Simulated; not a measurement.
Space group I-4 (No. 82). a = 4.313 Å, b = 4.313 Å, c = 6.622 Å, α = 90.00°, β = 90.00°, γ = 90.00°
```csv
atom,site,symmetry,x,y,z
B,2c,-4..,0.0000,0.5000,0.2500
P,2a,-4..,0.0000,0.0000,0.0000
O,8g,1,0.1417,0.2597,0.1271
```

Equation of state of this BPO₄ structure (not necessarily the ground state), with shape and atoms relaxed at each volume where symmetry leaves them free. These are results of DFT LDA, scalar-relativistic, plane waves, PAW, not measurements.

Plane waves to 420 eV, a k mesh through Γ of 8×8×8 on the computed 6-atom cell and Gaussian smearing (0.02 eV); no spin polarisation.

| V (Å³/atom) | E − E(largest V) (meV/atom) | P (GPa) | gap on mesh (eV) |
| --- | --- | --- | --- |
| 9.033 | 14.34 | 8.56 | 7.92 |
| 9.341 | 0.53 | 5.90 | 7.79 |
| 9.648 | -8.57 | 3.64 | 7.67 |
| 9.956 | -13.63 | 1.73 | 7.55 |
| 10.264 | -15.19 | -0.03 | 7.45 |
| 10.572 | -13.70 | -1.56 | 7.33 |
| 10.880 | -9.41 | -2.90 | 7.22 |
| 11.291 | 0.00 | -4.47 | 7.05 |

Fit a third-order Birch–Murnaghan equation to E(V).

V0 = 10.26 Å³/atom, B0 = 54 GPa, B0' = 3.4.

Cost: 8 runs of about 13 core-minutes in all, on Arm Neoverse V1 (shared hosts).